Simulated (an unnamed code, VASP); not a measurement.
# Two plane-wave programs on TePt

The input INCAR:

```
SYSTEM = TePt
  PREC = Accurate
  ENCUT = 520
  EDIFF = 1E-6
  ISMEAR = 0
  SIGMA = 0.1
  LREAL = .FALSE.
  LASPH = .TRUE.
  NELM = 100
  ALGO = Fast
  ISIF = 2
  LWAVE = .FALSE.
  LCHARG = .FALSE.
  GGA = PE
  NBANDS = 24
```

KPOINTS

```
regular mesh
0
G
  6 6 6
  0 0 0
```

Contents of POSCAR:

```
TePt
1.0
    1.9869030000      1.1471390000      6.9227450000
   -1.9869030000      1.1471390000      6.9227450000
    0.0000000000     -2.2942780000      6.9227450000
Te Pt
2 2
Direct
    0.9046300000      0.9046300000      0.9046300000
    0.0953700000      0.0953700000      0.0953700000
    0.6305910000      0.6305910000      0.6305910000
    0.3694090000      0.3694090000      0.3694090000
```

Input for the unnamed code:

```yaml
crystal:
  lattice:
    - [1.986903, 1.147139, 6.922745]
    - [-1.986903, 1.147139, 6.922745]
    - [0.0, -2.294278, 6.922745]
  atoms:
    - { symbol: Te, position: [0.90463, 0.90463, 0.90463] }
    - { symbol: Te, position: [0.09537, 0.09537, 0.09537] }
    - { symbol: Pt, position: [0.630591, 0.630591, 0.630591] }
    - { symbol: Pt, position: [0.369409, 0.369409, 0.369409] }
basis:
  ecutwfc: 420
kpoints:
  mp_grid: { grid: [6, 6, 6] }
hamiltonian:
  xc: pbe
scf:
  occupations: { method: gaussian, width: 0.1 }
output:
  forces: true
  stress: true
  eigenvalues: true
```

The cell is a database's computed one.

Alike in both runs: task single point; functional PBE; k mesh 6 × 6 × 6; occupations gaussian, width 0.1 eV; no spin polarisation.

|  | VASP | unnamed code |
| --- | --- | --- |
| version | VASP 6.6.1 | unnamed code |
| potentials or method | VASP PAW PBE potentials, release 64 (Te, Pt) | scalar-relativistic, plane waves, PAW |
| plane-wave cutoff (eV) | 520 | 420 |
| valence electrons in the cell | 32 | 68 |

The unnamed code gave:

| Property | Result |
| --- | --- |
| gap on the k mesh at the Fermi level (eV) | none |
| pressure (GPa) | 2.5 |
| largest component of the traceless stress (GPa) | 1.27 |
| rms of the force components (eV/Å) | 0.125 |

Q: What did VASP give for the same quantities?

A: gap on the k mesh at the Fermi level (eV): none; pressure (GPa): 2.2; largest component of the traceless stress (GPa): 1.21; rms of the force components (eV/Å): 0.115.

Atom by atom the forces differ by 0.010 eV/Å (rms over components). A gap of «none» marks a metal or a gap that the smearing closes. The two sets of potentials don't hold the same shells in valence.

Spin-orbit coupling is left out, which matters for the levels of Pt, Te.
